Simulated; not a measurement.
# An input for EuH₂

EuH₂ is taken as a measured crystal structure (space group Pnma), 12 atoms in the cell. Source: COD entry 1521434, which need not be the ambient phase.

These are results of DFT, r2SCAN, PAW, plane waves, scalar-relativistic in a development build ahead of 0.2.0, not measurements.

```yaml
crystal:
  lattice:
    - [6.239, 0.0, 0.0]
    - [0.0, 3.796, 0.0]
    - [0.0, 0.0, 7.196]
  atoms:
    - { symbol: Eu, position: [0.26, 0.25, 0.3873], spin: 7.0 }
    - { symbol: Eu, position: [0.24, 0.75, 0.8873], spin: 7.0 }
    - { symbol: Eu, position: [0.76, 0.25, 0.1127], spin: 7.0 }
    - { symbol: Eu, position: [0.74, 0.75, 0.6127], spin: 7.0 }
    - { symbol: H, position: [0.0284, 0.25, 0.6785] }
    - { symbol: H, position: [0.4716, 0.75, 0.1785] }
    - { symbol: H, position: [0.5284, 0.25, 0.8215] }
    - { symbol: H, position: [0.9716, 0.75, 0.3215] }
    - { symbol: H, position: [0.1444, 0.25, 0.0721] }
    - { symbol: H, position: [0.3556, 0.75, 0.5721] }
    - { symbol: H, position: [0.6444, 0.25, 0.4279] }
    - { symbol: H, position: [0.8556, 0.75, 0.9279] }
magnetization:
  spin_polarized: true
hamiltonian:
  xc: r2scan
  pseudopotentials: { kind: paw }
basis:
  ecutwfc: 500
kpoints:
  mp_grid: { grid: [3, 4, 3] }
scf:
  occupations: { method: fixed }
  lower_state_search: "off"
  max_iter: 70
output:
  forces: true
  stress: true
```

Spin–orbit coupling is left out, so orbital moments of the f shell are missing. A semilocal functional without U tends to delocalise d and f electrons. The cell's symmetry can hold the f shell in a filling that isn't the lowest. Gaps of semilocal functionals run low against measured ones. Only one magnetic start was run, with no search, so the state need not be the lowest.

The run was started with:
```sh
dft run input.yaml --threads 2 --pin off --max-ram 5120MiB --backend cpu --events-out ev --progress --plain --runs-dir out
```

Machine: 2 threads of Intel(R) Xeon(R) 6975P-C (Granite Rapids), with other jobs on the host.

Q: Does the program run this input?

A: No, it refuses it: inconsistent input (scf.occupations.method, magnetization): a σ = 0 step fill (method: fixed, or a smearing width below the step floor) with no hard lock on the total moment puts the same N_el/2 bands in each spin channel, which gives a total moment of zero, but the starting moments sum to +28.0000 μB; make the starting moments (crystal.atoms[].spin / magnetization.per_species / magnetization.initial_magnetization) sum to zero, or set magnetization.spin_locking.lock_magnetization: hard with an even integer magnetization.initial_magnetization, or use a smearing method with a finite width, such as fermi_dirac

Q: What has to change?

A: The setting at fault is “fixed occupations”: with Fermi–Dirac smearing of 0.1 eV and the automatic number of bands the same cell converges in 24 iterations, ferromagnetic, site moments Eu1 6.63, Eu2 6.63, Eu3 6.63, Eu4 6.63 μB, total 28.00 μB per cell, a gap of 0.73 eV on the k-mesh. Changes that cure it: Fermi–Dirac smearing of 0.1 eV (24 iterations).
